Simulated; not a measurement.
Structures of CdI2: which is lowest?

Plane-wave DFT with scalar-relativistic PAW potentials, cutoff 420 eV, Γ-centred meshes chosen by cell and gap, Gaussian smearing with energies taken to zero width. Every cell was relaxed (cell and atoms) in a run of its own, within the symmetry of its start. Functional: PBE.

Relaxed structures (starts from databases or built by putting these elements on another compound's sites):
A. P6_3/mmc, 6 atoms in the computed cell, a = 4.204 Å, c = 16.394 Å; sites (symmetry × multiplicity) Cd -6m2 × 2, I 3m. × 4; start: built
B. P6_3mc, 6 atoms in the computed cell, a = 4.330 Å, c = 15.617 Å; sites (symmetry × multiplicity) Cd 3m. × 2, I 3m. × 2 + 3m. × 2; start: database

Q: Rank them by energy. Could pressure change the order?

A:
```csv
structure,group,E − E(lowest) (meV/atom),V (Å³/atom),gap on mesh (eV)
B,P6_3mc,0.0,42.27,2.45
A,P6_3/mmc,129,41.81,1.76
```

B is lowest, 129 meV/atom under A. The two lowest differ in volume by under 3 %, too little for a first-order estimate of what pressure does to that pair (other pairs aren't weighed here); with rigid cells even 3 % in favour of the higher one would need about 16 GPa. Other structures may lie lower than all of these, and vibrations aren't counted.

Spin-orbit coupling is left out, which matters for the bands of heavy elements. An odd mesh misses points on the zone edge, so a gap read on it can be too wide. Each cell of CdI2 holds layers, and where no dispersion correction was added their binding is poorly described.

Time and hardware: of two timed runs behind this (PBE cell relaxation; inputs of 6 atoms), the shorter needed 15 s of wall time and the longer 45 s, on 1 to 4 threads of Arm Neoverse N1 (where recorded). Launch command of the longer: `dft run input.yaml --threads 1 --pin off --max-ram 2560MiB --backend cpu --events-out ev --progress --plain --runs-dir out`. Some hosts were shared, and the program was a development build.
